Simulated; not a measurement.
## NbRu under compression and expansion

```cif
data_structure
_symmetry_space_group_name_H-M 'P 1'
_symmetry_Int_Tables_number 1
_cell_length_a 3.1840
_cell_length_b 3.1840
_cell_length_c 3.1840
_cell_angle_alpha 90.000
_cell_angle_beta 90.000
_cell_angle_gamma 90.000
_cell_volume 32.28
loop_
_atom_site_label
_atom_site_type_symbol
_atom_site_fract_x
_atom_site_fract_y
_atom_site_fract_z
_atom_site_occupancy
Nb1 Nb 0.00000 0.00000 0.00000 1
Ru1 Ru 0.50000 0.50000 0.50000 1
```

The runs use the primitive cell with vectors (3.184, 0.000, 0.000), (0.000, 3.184, 0.000), (0.000, 0.000, 3.184) Å, to which the k mesh refers.

The cell is COD entry 1523398, as deposited and not checked against the literature; nothing was relaxed.

Spin polarisation is left out, and whether a magnetic state lies lower isn't shown here.

Methods: DFT, PBE, all-electron LAPW, scalar-relativistic; DFT, PBE, PAW with the program's default frozen-core files, scalar-relativistic.

For LAPW: a Γ-centred 11×11×11 k mesh, Fermi–Dirac smearing of 0.03 eV, basis error target 0.25 meV/atom, no spin polarisation. PAW takes a cutoff of 420 eV at this cell. The runs share mesh, smearing and spin set-up. Plane-wave (PAW) pressures include the program's estimate of the Pulay term.

The cell above is scaled evenly, with fractional coordinates and shape held.

Task: Estimate the equilibrium volume and bulk modulus that LAPW (all electrons) gives for this fixed shape.

Result: V0 = 15.97 Å³/atom, B0 = 234 GPa, B0′ = 4.4, from a third-order Birch–Murnaghan fit to these pressures:
```tsv
V/V(cell)	V (Å³/atom)	P, LAPW (GPa)	P, PAW (GPa)
0.9405	15.179	13.31	13.35
0.9700	15.655	4.89	4.93
1.0000	16.139	-2.40	-2.36
1.0300	16.624	-8.58	-8.55
1.0600	17.108	-13.83	-13.80
```

PAW's V0 lies 0.01 % from the all-electron value and its B0 0.0 %. Symmetry fixes shape and coordinates here, so this is the relaxed modulus.

Cost: 10 timed runs behind this (inputs of 2 atoms) needed 2.8 to 25 s of wall time each (median 15 s), on one thread (processor not recorded). The program was a development build.
